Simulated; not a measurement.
## ZnCdSe2: single point with HSE06 form with a typed share of exact exchange

The system is ZnCdSe2.

```
CELL_PARAMETERS angstrom
4.15045 0.00000 0.00000
0.00000 4.15045 0.00000
0.00000 0.00000 5.96197
ATOMIC_POSITIONS crystal
Cd 0.00000 0.00000 0.00000
Se 0.50000 0.00000 0.27392
Se 0.00000 0.50000 0.72608
Zn 0.50000 0.50000 0.50000
```

The cell comes from a database or a generator and needn't be the stable form of this composition.

```yaml
Program: an electronic-structure code
Task: single point
Functional: HSE06 form with a typed share of exact exchange
Potentials_or_basis: built-in PAW
Cutoff: "420 eV (not typed: the program's choice for these potentials)"
k_mesh: 4 × 4 × 3
Occupations: fermi-dirac, width 0.05 eV
Spin: no spin polarisation
```

```
Pressure               : 0.6 GPa
Largest force          : 0.097 eV/Å
Band gap on the k mesh : 1.82 eV, direct
```

Forces on the atoms (eV/Å):
```
Cd   0.000  0.000  0.000
Se   0.000  0.000 -0.097
Se   0.000  0.000  0.097
Zn   0.000  0.000  0.000
```

Stress tensor (GPa, compression positive):
```
0.74 0.00 0.00
0.00 0.74 0.00
0.00 0.00 0.40
```

Levels at points of the mesh, in eV from the valence-band top:
```
             k point  band 30  band 31  band 32  band 33  band 34  band 35
  (0.00, 0.00, 0.00)    -0.16     0.00     0.00     1.82     4.03     4.62
 (0.00, -0.50, 0.00)    -2.24    -1.15    -0.66     4.72     5.29     6.71
(-0.50, -0.50, 0.00)    -2.12    -2.12    -2.00     3.88     3.88     4.28
```

It took 17 s on 1 × NVIDIA H100 80GB HBM3 with 2 threads of AMD EPYC 7R13 Processor (Zen 3), with other jobs on the host, peak memory 2.6 GiB.

Caveat: odd divisions of the mesh miss points on the zone boundary, where band edges often lie, so the gap on the mesh can be too wide; the PAW data sets come from PBE, with cores solved anew for the run's functional, which leaves a small shift of forces and pressure; the thresholds are loose for stress.
